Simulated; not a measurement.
Runs of the program on YSb. Symmetry: Fm-3m, No. 225, cubic system. The conventional cell has a = 6.190 Å, b = 6.190 Å, c = 6.190 Å, α = 90.00°, β = 90.00°, γ = 90.00°. Sb (site symmetry m-3m) has 6 Y at 3.10 Å as nearest neighbours. Y (site symmetry m-3m) is surrounded by 6 Sb at 3.10 Å.

```tsv
task	level	potentials or basis	spin	cell	k mesh	cutoff (eV)	smearing	gap on the mesh (eV)	pressure (GPa)
relaxation of cell and atoms	BLYP+D4	all-electron LAPW, scalar-relativistic	off	relaxed	8 × 8 × 8	-	fermi-dirac 0.05 eV	-	0.0
single point	PBE	all-electron LAPW, scalar-relativistic	off	as given	8 × 8 × 8	183	gaussian 0.02 eV	none	0.5
band structure	LDA	all-electron LAPW, relativistic spinors	SOC, no magnetisation	as given	6 × 6 × 6	183	fermi-dirac 0.05 eV	-	-4.0
single point	PBE	all-electron LAPW, scalar-relativistic	off	as given	8 × 8 × 8	183	gaussian 0.019 eV	none	0.5
single point	LDA	all-electron LAPW, scalar-relativistic	off	as given	8 × 8 × 8	182	gaussian 0.01 eV	none	(a)
```

Alike in all rows: basis error allowed 0.001 eV/atom.

Task: Fill in the values left out.

Result: (a) -3.9.

Caveats: the k mesh is thin for a metal, which can move the energy by tens of meV per atom (some runs).

A k mesh can miss the band edges, and rows without SOC leave out spin-orbit coupling on Sb, Y.

A gap of «none» marks a metal or a gap under the smearing width.

Wall times with 2 atoms in the input: PBE single point (2 runs), 6.5 to 7.9 s each; LDA single point, 7.5 s; BLYP+D4 cell relaxation, 16 s; LDA band structure with spin-orbit coupling, 77 s. They ran on one thread of Arm Neoverse V1 or Intel Xeon Platinum 8375C (Ice Lake). This isn't a like-for-like benchmark. The hosts were shared with other jobs. The program was a development build.
